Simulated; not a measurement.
# GaP (P6_3mc): further runs

One crystal, GaP, is run at these levels: PBE, PBE+D3(BJ), PBE+D4; tasks: single point, relaxation of cell and atoms.

Everything below comes from runs of the program. Logs are shortened: lines on timing, memory, paths and dates and some standing lists are left out, and cuts for length are marked.

## Step 1: The structure

It takes space group P6_3mc (No. 186, hexagonal). Conventional cell: a = 3.842 Å, b = 3.842 Å, c = 6.333 Å, α = 90.00°, β = 90.00°, γ = 120.00°. Ga (site symmetry 3m) has 4 P at 2.36 to 2.37 Å as nearest neighbours. P (site symmetry 3m) is surrounded by 4 Ga at 2.36 to 2.37 Å.

Measurements of this composition are mostly on another form, of space group No. 216.

## Step 2: Single point, PBE

File input.yaml:

```yaml
crystal:
  lattice:
    - [3.8417188846, 0.0, 0.0]
    - [-1.9208594423, 3.3270261483, 0.0]
    - [0.0, 0.0, 6.33293273]
  atoms:
    - { symbol: Ga, position: [0.3333333333, 0.6666666667, 5.449e-05] }
    - { symbol: Ga, position: [0.6666666667, 0.3333333333, 0.50005449] }
    - { symbol: P, position: [0.3333333333, 0.6666666667, 0.37394551] }
    - { symbol: P, position: [0.6666666667, 0.3333333333, 0.87394551] }
hamiltonian:
  xc: pbe
  pseudopotentials: { kind: paw }
kpoints:
  mp_grid: { grid: [8, 8, 4] }
scf:
  occupations: { method: gaussian, width: 0.028 }
output:
  forces: true
  stress: true
  eigenvalues: true
  write_density: true
  write_potential: true
  elf: true
  volumetric_format: npy
```

Potentials or basis: built-in PAW.

Launch:

```console
$ dft run input.yaml --threads 2 --pin off --max-ram 5632MiB --backend cpu --events-out ev --progress --plain --runs-dir out
```

The log of the run:

```text
Warning: RAYON_NUM_THREADS=2 ignored (pool sized by the plan → 2); use --threads N
Engine: dft, x86_64-unknown-linux-gnu
Pseudopotentials: kind: paw
Pseudopotential: Ga, paw, valence charge 13, recommended cutoff 420 eV (normal), Ga.paw
Pseudopotential: P, paw, valence charge 5, recommended cutoff 420 eV (normal), P.paw
Functional definition: PBE
  parameter kappa = 0.804
  parameter beta = 0.06672455060314922
  exchange = pbe_x(kappa = kappa, mu = beta*pi^2/3)
  correlation = pbe_c(beta = beta)
Crystal: 4 atoms, lattice volume = 80.944 Å³
Basis set: ecut = 420 eV, 1581 PW (Γ), exchange–correlation on 54×54×90 points (8 copies of the dense FFT grid, shifted against one another)
Bands: 22, of which v1, the nominal top of the filled ones, is band 18 counted from 1 (17 counted from 0)
Symmetry: 12 space group operations
Space group: P63mc (ITA 186), of the structure as read, at distance tolerance 4.3e-5 Å
k-points: 30 of 256 (time reversal used)
Non-local potential: Ga, projectors of the file, l = 0: 2, l = 1: 2, l = 2: 3, l = 3: 1
Non-local potential: P, projectors of the file, l = 0: 2, l = 1: 2, l = 2: 2
PAW form: soft (Blöchl's): semilocal exchange-correlation on the pseudo side does not see the compensation charge
PAW one-centre angular grid: Ga, 590 points (default); XC on 64 Gauss nodes
PAW one-centre angular grid: P, 110 points (default); XC on 64 Gauss nodes
Initial density: superposition of atomic densities (neutral atoms: chi_scale 0, normalization atom), corrected by the library's trained network
Initial wavefunctions: pseudopotential atomic-orbital guess
Functional: x = pbe(κ = 0.804, μ = 0.2195149727645171), c = pbe(β = 0.06672455060314922)
SCF iter   1: F=—  HF=-9079.064450 eV  |F-HF|=—  |Δ(HF+E_count)|=         —  Δρ=1.43e-3  dr2=2.41e-3  ethr=1.77e-3  ⟨swp⟩=6.4  Hψ=3343  notcnv=0
preconditioner: auto → Resta (q_TF=auto, 2.384 Å⁻¹)  ε∞=4.2  [insulator: Δε(μ)=1.358 eV  Ē_g=13.917 eV  σ=0.028 eV  W_gap=1.00  n_scr=22 (ndim 8)  ℏωp=24.8 eV  f_vac=0.022  D(μ)=0.00/eV (n_scr^D=0)  ε∞_Penn≈4.2]
SCF iter   2: F=—  HF=-9079.061167 eV  |F-HF|=—  |Δ(HF+E_count)|=   3.28e-3  Δρ=9.46e-4  dr2=5.48e-4  ethr=6.70e-6  ⟨swp⟩=2.7  Hψ=1560  notcnv=0
SCF iter   3: F=—  HF=-9079.061030 eV  |F-HF|=—  |Δ(HF+E_count)|=   1.37e-4  Δρ=3.76e-4  dr2=1.55e-4  ethr=1.52e-6  ⟨swp⟩=2.0  Hψ=960  notcnv=0
SCF iter   4: F=—  HF=-9079.061084 eV  |F-HF|=—  |Δ(HF+E_count)|=   5.48e-5  Δρ=1.74e-4  dr2=3.72e-5  ethr=4.31e-7  ⟨swp⟩=2.1  Hψ=785  notcnv=0
SCF iter   5: F=—  HF=-9079.061108 eV  |F-HF|=—  |Δ(HF+E_count)|=   2.36e-5  Δρ=6.67e-5  dr2=3.73e-6  ethr=1.03e-7  ⟨swp⟩=2.0  Hψ=911  notcnv=0
SCF iter   6: F=-9079.061111 eV  HF=-9079.061111 eV  |F-HF|=2.12e-8  |Δ(HF+E_count)|=   2.71e-6  Δρ=7.90e-6  dr2=6.81e-8  ethr=2.78e-10  ⟨swp⟩=10.4  Hψ=5740  notcnv=0
SCF 1 converged in 6 iterations: F = -9079.061111 eV  dr2 = 6.81e-8
SCF converged after 6 iterations
Free energy (F): -9079.061111 eV
Harris-Foulkes:  -9079.061111 eV  (|F-HF|=2.12e-8)
Internal energy: -9079.061111 eV  (E = F + TS)
E sigma→0 (E₀):  -9079.061111 eV
Fermi energy:    7.871358 eV
--- Per-component energies (eV) ---
  E_band       = -116.468899
  E_kinetic    = 372.675463
  E_local      = -4405.627415  (includes V_loc(G=0)·N_el)
  E_nonlocal   = 917.750992
  E_hartree    = 2037.479044
  E_xc         = -261.560643
  E_vxc        = -238.068988  (∫ρ·V_xc dr)
  E_paw        = -5116.841986  (= ΣΔE_a)
  E_vpaw       = -838.153712  (= ΣTr[D̂ρ^β])
  E_aug_tail   = -0.000207  (compensation charges beyond the density's cutoff)
  E_ewald      = -2622.936358
  E_smearing   = -0.000000  (= −TS)
  E_closure    = 0.000000  (closes the sum)
  Σ components = -9079.061111   (vs F -9079.061111, Δ=0.00e0)
--- Forces (eV/Å), atoms counted from 1 ---
  atom   1  Ga     0.00000000    -0.00000000     0.00305228
  atom   2  Ga     0.00000000     0.00000000     0.00305228
  atom   3  P      0.00000000    -0.00000000    -0.00306183
  atom   4  P      0.00000000     0.00000000    -0.00306183
  max |Σ_I F_I| component: 1.91e-5 eV/Å
--- Stress (GPa, compression-positive) ---
        2.511116       0.000000       0.000000
       -0.000000       2.511116       0.000000
        0.000000      -0.000000       2.472216
  P = ⅓ Tr σ = 2.4981 GPa (24.981 kbar)
--- Band table (eV; the first three rows and the last of 30) ---
  k-point 0: bands = ["-7.5308", "-7.4477", "-7.4430", "-7.4430", "-7.4286", "-7.4286", "-7.3579", "-7.3579", "-7.3375", "-7.3375", "-5.4170", "-3.3634", "0.4365", "5.9447", "5.9447", "7.0047", "7.1873", "7.1873", "8.5550", "9.0302", "10.8358", "10.8358"]
  k-point 1: bands = ["-7.5194", "-7.4609", "-7.4414", "-7.4414", "-7.4312", "-7.4312", "-7.3544", "-7.3544", "-7.3401", "-7.3401", "-5.2167", "-3.8511", "1.2940", "5.3863", "6.0915", "6.0915", "6.9567", "6.9567", "8.7565", "9.8938", "11.0472", "11.0472"]
  k-point 2: bands = ["-7.4910", "-7.4910", "-7.4368", "-7.4368", "-7.4368", "-7.4368", "-7.3468", "-7.3468", "-7.3468", "-7.3468", "-4.6472", "-4.6472", "3.1664", "3.1664", "6.4848", "6.4848", "6.4848", "6.4848", "9.3290", "9.3290", "11.6009", "11.6009"]
  k-point 29: bands = ["-7.5425", "-7.5425", "-7.4084", "-7.4084", "-7.4051", "-7.4051", "-7.3547", "-7.3547", "-7.3458", "-7.3458", "-2.6898", "-2.6898", "0.5153", "0.5153", "3.4105", "3.4105", "5.4022", "5.4022", "9.6371", "9.6371", "12.0650", "12.0650"]
```

Wall time 3.2 s (2 threads of Intel Xeon at 2.70GHz, shared host); peak memory 0.36 GiB.

What came out:

- Free energy: -9079.0611 eV
- Pressure: 2.5 GPa
- Largest force: 0.003 eV/Å
- Band gap on the k mesh: 1.37 eV, direct

Forces in eV/Å, atoms in the order of the input:
```
Ga   0.000  0.000  0.003
Ga   0.000  0.000  0.003
P    0.000  0.000 -0.003
P    0.000  0.000 -0.003
```

Levels at points of the mesh, in eV from the valence-band top:
```tsv
k point	band 14	band 15	band 16	band 17	band 18	band 19	band 20	band 21	band 22
(0.00, 0.00, 0.00)	-1.24	-1.24	-0.18	0.00	0.00	1.37	1.84	3.65	3.65
(0.00, 0.00, -0.50)	-4.02	-0.70	-0.70	-0.70	-0.70	2.14	2.14	4.41	4.41
(0.00, -0.50, 0.00)	-5.68	-4.20	-2.75	-2.47	-1.21	1.53	2.87	3.80	4.63
(0.00, -0.50, -0.50)	-6.71	-2.18	-2.18	-2.11	-2.11	1.69	1.69	3.04	3.04
```

A k mesh can miss the band edges.

## Step 3: Relaxation of cell and atoms, PBE+D3(BJ)

input.yaml: that of step 2 with these lines changed.

```diff
@@ -13,2 +13,3 @@
   pseudopotentials: { kind: paw }
+  dispersion: d3bj
 kpoints:
@@ -16,3 +17,3 @@
 scf:
-  occupations: { method: gaussian, width: 0.028 }
+  occupations: { method: fermi_dirac, width: 0.05 }
 output:
@@ -21,5 +22,5 @@
   eigenvalues: true
-  write_density: true
-  write_potential: true
-  elf: true
-  volumetric_format: npy
+relax:
+  f_tol: 0.01
+  max_steps: 40
+  cell: { stress_tol: 0.05 }
```

Potentials or basis: built-in PAW.

Launch:

```console
$ dft run input.yaml --threads 2 --pin off --max-ram 5632MiB --backend cpu --events-out ev --progress --plain --runs-dir out
```

Run time: 12 s. Hardware: 2 threads of Intel Xeon at 2.70GHz, shared host; peak memory 0.38 GiB.

Results (log left out):

* Free energy: -9080.3250 eV
* Relaxed volume: 20.18 Å³/atom
* Relaxed cell: a = 3.838 Å, b = 3.838 Å, c = 6.329 Å, α = 90.00°, β = 90.00°, γ = 120.00°
* Space group after relaxing (to 0.05 Å): P6_3mc (No. 186)
* Energy gained by relaxing: 0.0 meV/atom
* Ionic steps: 4
* Pressure after relaxing: 0.0 GPa
* Band gap on the k mesh: 1.38 eV, direct

Step by step:
| step | energy change (eV) | largest force (eV/Å) | volume (Å³) |
| --- | --- | --- | --- |
| 1 | 0.0000 | 0.0068 | 80.94 |
| 2 | -0.0002 | 0.0012 | 80.80 |
| 3 | -0.0002 | 0.0002 | 80.74 |
| 4 | -0.0001 | 0.0002 | 80.74 |

Final structure:
```
CELL_PARAMETERS angstrom
3.83813 0.00000 0.00000
-1.91906 3.32392 0.00000
0.00000 0.00000 6.32868
ATOMIC_POSITIONS crystal
Ga 0.33333 0.66667 0.00013
Ga 0.66667 0.33333 0.50013
P 0.33333 0.66667 0.37387
P 0.66667 0.33333 0.87387
```

Levels at points of the mesh, in eV from the valence-band top:
```csv
k point,band 14,band 15,band 16,band 17,band 18,band 19,band 20,band 21,band 22
"(0.00, 0.00, 0.00)",-1.25,-1.25,-0.19,0.00,0.00,1.38,1.86,3.65,3.65
"(0.00, 0.00, -0.50)",-4.03,-0.71,-0.71,-0.71,-0.71,2.15,2.15,4.41,4.41
"(0.00, -0.50, 0.00)",-5.69,-4.22,-2.76,-2.48,-1.21,1.52,2.88,3.79,4.62
"(0.00, -0.50, -0.50)",-6.73,-2.19,-2.19,-2.11,-2.11,1.69,1.69,3.03,3.03
```

Caveat: the plane-wave basis is chosen anew once the cell has moved, so the energies of steps on either side of that aren't comparable.

## Step 4: Relaxation of cell and atoms, PBE+D4

input.yaml: that of step 3 with these lines changed.

```diff
@@ -13,3 +13,3 @@
   pseudopotentials: { kind: paw }
-  dispersion: d3bj
+  dispersion: d4
 kpoints:
@@ -22,2 +22,6 @@
   eigenvalues: true
+  write_density: true
+  write_potential: true
+  elf: true
+  volumetric_format: npy
 relax:
```

Launch:

```console
$ dft run input.yaml --threads 2 --pin off --max-ram 5632MiB --backend cpu --events-out ev --progress --plain --runs-dir out
```

Wall time 14 s (2 threads of Intel Xeon at 2.70GHz, shared host); peak memory 0.39 GiB.

The run converged. Its results:

- Free energy: -9080.7130 eV
- Relaxed volume: 20.05 Å³/atom
- Relaxed cell: a = 3.829 Å, b = 3.829 Å, c = 6.315 Å, α = 90.00°, β = 90.00°, γ = 120.00°
- Space group after relaxing (to 0.05 Å): P6_3mc (No. 186)
- Energy gained by relaxing: 0.5 meV/atom
- Ionic steps: 4
- Pressure after relaxing: 0.0 GPa
- Band gap on the k mesh: 1.40 eV, direct

Step by step:
```csv
step,energy change (eV),largest force (eV/Å),volume (Å³)
1,0.0000,0.0083,80.94
2,-0.0019,0.0012,80.40
3,-0.0021,0.0008,80.18
4,-0.0019,0.0008,80.18
```

Final structure:
```
CELL_PARAMETERS angstrom
3.82901 0.00000 0.00000
-1.91451 3.31602 0.00000
0.00000 0.00000 6.31499
ATOMIC_POSITIONS crystal
Ga 0.33333 0.66667 0.00017
Ga 0.66667 0.33333 0.50017
P 0.33333 0.66667 0.37383
P 0.66667 0.33333 0.87383
```

Levels at points of the mesh, in eV from the valence-band top:
| k point | band 15 | band 16 | band 17 | band 18 | band 19 | band 20 | band 21 | band 22 |
| --- | --- | --- | --- | --- | --- | --- | --- | --- |
| (0.00, 0.00, 0.00) | -1.26 | -0.19 | 0.00 | 0.00 | 1.40 | 1.92 | 3.64 | 3.64 |
| (0.00, 0.00, -0.50) | -0.71 | -0.71 | -0.71 | -0.71 | 2.17 | 2.17 | 4.41 | 4.41 |
| (0.00, -0.50, 0.00) | -4.26 | -2.78 | -2.51 | -1.22 | 1.51 | 2.90 | 3.79 | 4.62 |
| (0.00, -0.50, -0.50) | -2.21 | -2.21 | -2.13 | -2.13 | 1.69 | 1.69 | 3.02 | 3.02 |

Caveat: the plane-wave basis is chosen anew once the cell has moved, so the energies of steps on either side of that aren't comparable.

## Step 5: Overview

| task | level | cell | smearing | gap on the mesh (eV) | pressure (GPa) | relaxed volume (Å³/atom) |
| --- | --- | --- | --- | --- | --- | --- |
| single point | PBE | as given | gaussian 0.028 eV | 1.37 | 2.5 | - |
| relaxation of cell and atoms | PBE+D3(BJ) | relaxed | fermi-dirac 0.05 eV | 1.38 | 0.0 | 20.18 |
| relaxation of cell and atoms | PBE+D4 | relaxed | fermi-dirac 0.05 eV | 1.40 | 0.0 | 20.05 |

Alike in all rows: potentials or basis built-in PAW; no spin polarisation; k mesh 8 × 8 × 4; cutoff (eV) 420.

Caveats: the plane-wave basis is chosen anew once the cell has moved, so the energies of steps on either side of that aren't comparable (some runs).

Absolute energies hang on the potentials; compare differences alone.
